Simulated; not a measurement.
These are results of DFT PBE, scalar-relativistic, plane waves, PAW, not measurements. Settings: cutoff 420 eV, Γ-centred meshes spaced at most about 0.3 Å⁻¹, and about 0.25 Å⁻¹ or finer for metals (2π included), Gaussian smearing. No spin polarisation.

Each guess is relaxed in cell and atoms at zero pressure, on a coarse mesh first where it starts far from rest and then on a converged one. The steps can't lower the symmetry of the start, but it can rise. Energies are static (0 K, no zero-point motion).

This guess for YB4 isn't its lowest structure:

```
Y B
1.0
     3.70832    0.00000    0.00000
     0.00000    3.70832    0.00000
     0.00000    0.00000    3.70832
Y B
1 4
Direct
  0.00000 0.00000 0.00000
  0.50000 0.50000 0.50000
  0.00000 0.50000 0.50000
  0.50000 0.00000 0.50000
  0.50000 0.50000 0.00000
```

**Question.** Where does the relaxation end?

**Answer.** Pm-3m at 10.2 Å³/atom → Pm-3m at 10.3 Å³/atom. Conventional cell: a = 3.725 Å. Y has 12 B at 2.63 Å and 8 B at 3.23 Å; B on a site of symmetry m-3m has 6 B at 1.86 Å; B on a site of symmetry 4/mmm is surrounded by 2 B at 1.86 Å, 4 Y at 2.63 Å and 8 B at 2.63 Å.

Space group Pm-3m (No. 221). a = 3.725 Å, b = 3.725 Å, c = 3.725 Å, α = 90.00°, β = 90.00°, γ = 90.00°
```tsv
atom	site	symmetry	x	y	z
Y	1a	m-3m	0.0000	0.0000	0.0000
B	1b	m-3m	0.5000	0.5000	0.5000
B	3c	4/mm.m	0.0000	0.5000	0.5000
```

**Question.** How far does this end lie above the lowest form of YB4 relaxed in the same way, and what is that form?

**Answer.** It lies 1.40 eV/atom above the lowest of the 4 forms computed, a structure that the Crystallography Open Database (COD) lists. Space group P4/mbm (No. 127), tetragonal, a = 7.103 Å, c = 4.021 Å. Y has 16 B at 2.73–2.86 Å and 2 B at 3.07 Å; B on a site of symmetry m is surrounded by 5 B at 1.72–1.81 Å, 1 B at 2.56 Å and 4 Y at 2.74–2.83 Å; B on a site of symmetry 4 has 1 B at 1.63 Å, 4 B at 1.75 Å, 1 B at 2.39 Å and 4 Y at 2.73 Å; B on a site of symmetry m2m has 3 B at 1.72–1.75 Å, 4 Y at 2.86 Å, 2 B at 3.05 Å, 2 Y at 3.07 Å and 4 B at 3.23 Å. That form has 10.1 Å³/atom and no gap on its mesh, nor has the guess's end. Counting B atoms around Y (those within 1.25 times the shortest such distance or 1.15 times the sum of covalent radii, 1.27 where that leaves under three; a plus sign parts nearer from farther groups), the guess's end has Y 12+8 and the lowest form has Y 18. The guess's end and the lowest form both hold B–B bonds in all directions.

Some structure types and database cells were kept out of the candidates from the start, so a known form may be missing.
